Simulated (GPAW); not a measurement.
**BN: relaxation of cell and atoms with PBE+D4**

BN:

```xyz
4
Lattice="2.4982 0.0000 0.0000 -1.2491 2.1635 0.0000 0.0000 0.0000 6.6357" Properties=species:S:1:pos:R:3 pbc="T T T"
N     1.2491    0.7212    1.6589
N     0.0000    1.4424    4.9768
B     1.2491    0.7212    4.9768
B     0.0000    1.4424    1.6589
```

```yaml
Program: GPAW 26.7.0
Task: relaxation of cell and atoms
Functional: PBE
Dispersion: D4
Potentials_or_basis: GPAW PAW data sets (gpaw-data 1.2.1)
Cutoff: 800 eV
Basis: pw
k_mesh: 9 × 9 × 3
Occupations: fermi-dirac, width 0.05 eV
Spin: no spin polarisation
Maxiter: 150
Optimizer: LBFGS
Fmax: 0.01 eV/Å
Max_steps: 60
```

The relaxed volume is 8.68 Å³/atom and the relaxed cell is a = 2.506 Å, b = 2.506 Å, c = 6.385 Å, α = 90.00°, β = 90.00°, γ = 120.00°. The space group after relaxing (to 0.05 Å) is P6_3/mmc (No. 194), the energy gained by relaxing is 0.3 meV/atom and the ionic steps are 8. The pressure after relaxing is -0.1 GPa. The largest force after relaxing is 0.007 eV/Å, the band gap on the k mesh is 4.39 eV, indirect (least direct gap 4.57 eV) and the dispersion energy per atom is -0.168 eV.

Forces in eV/Å, atoms in the order of the input:
```
N    0.002 -0.001 -0.004
N   -0.002  0.001  0.004
B    0.002 -0.001 -0.006
B   -0.002  0.001  0.006
```

Stress tensor (GPa, compression positive):
```
-0.17 -0.01  0.00
-0.01 -0.18  0.00
 0.00  0.00  0.03
```

The path:
| step | energy change (eV) | largest force (eV/Å) | pressure (GPa) | volume (Å³) |
| --- | --- | --- | --- | --- |
| 1 | 0.0000 | 0.0017 | 1.69 | 35.87 |
| 2 | -0.0011 | 0.0013 | 1.23 | 35.90 |
| 3 | -0.0035 | 0.0016 | -0.58 | 36.04 |
| 4 | -0.0036 | 0.0011 | -0.63 | 36.03 |
| 5 | -0.0036 | 0.0222 | -1.58 | 35.65 |
| 6 | -0.0028 | 0.0286 | -1.53 | 35.23 |
| 7 | -0.0013 | 0.0169 | -0.67 | 34.79 |
| 8 | -0.0011 | 0.0066 | -0.10 | 34.72 |

Final structure:
```
N B
1.0
     2.50582    0.00001    0.00000
    -1.25290    2.17011    0.00000
     0.00000    0.00000    6.38521
N B
2 2
Direct
  0.66666 0.33334 0.24983
  0.33334 0.66666 0.75017
  0.66666 0.33334 0.75022
  0.33334 0.66666 0.24978
```

Levels at points of the mesh, in eV from the valence-band top:
| k point | band 5 | band 6 | band 7 | band 8 | band 9 | band 10 | band 11 | band 12 |
| --- | --- | --- | --- | --- | --- | --- | --- | --- |
| (0.00, 0.00, 0.00) | -1.30 | -1.30 | -1.25 | -1.25 | 5.58 | 10.80 | 11.56 | 11.56 |

Wall time 5.4 min on 1 thread of Arm Neoverse V1 (shared host), peak memory 0.3 GiB.

Caveat: the real-space grid changes only in steps as the cell moves; an odd mesh through Γ misses points on the zone boundary, where band edges often lie.
